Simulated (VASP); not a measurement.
A run of VASP 6.6.1 is set up as follows.

File INCAR:

```
SYSTEM = In2Te3
  PREC = Accurate
  ENCUT = 520
  EDIFF = 1E-7
  ISMEAR = -1
  SIGMA = 0.05
  LREAL = .False.
  LASPH = .True.
  NELM = 60
  ALGO = Normal
  ISIF = 2
  LWAVE = .False.
  LCHARG = .True.
  GGA = PE
  LELF = .True.
  LVHAR = .True.
  NBANDS = 30
```

Contents of KPOINTS:

```
Automatic mesh
0
Gamma
  7 7 7
  0 0 0
```

POSCAR

```
In2Te3
1.0
   -2.2370915000      6.7067840950      3.2243583125
    2.2370915000     -6.7067840950      3.2243583125
    2.2370915000      6.7067840950     -3.2243583125
Te In
3 2
Direct
    0.3852010000      0.0401290000      0.3572990000
    0.9752110000      0.9846050000      0.0074610000
    0.6743710000      0.0233510000      0.6555240000
    0.0830060000      0.2552560000      0.8502980000
    0.3975330000      0.2271210000      0.1528320000
```

Potentials or basis: VASP PAW PBE potentials, release 64 (Te, In_d).

Launch:

```sh
$ cat potpaw_PBE.64/Te/POTCAR potpaw_PBE.64/In_d/POTCAR > POTCAR
$ mpirun -np 1 vasp_std > vasp.out
```

Question: Estimate the largest force.

Answer: 0.206 eV/Å.

Question: What does it give for the band gap on the k mesh?

Answer: 0.14 eV, indirect (least direct gap 0.20 eV).

Stress tensor (GPa, compression positive):
```
-0.28 -0.01 -0.11
-0.01  0.09 -0.24
-0.11 -0.24 -0.06
```

Caveat: spin-orbit coupling is left out, which moves the levels of the heavy elements; an odd mesh through Γ misses points on the zone boundary, where band edges often lie.

Run time: the PBE single point behind this (5 atoms in its input) needed 23 min (wall time) on one MPI rank of AMD EPYC 9R45 (Zen 5). The host was shared, so the time is rough.
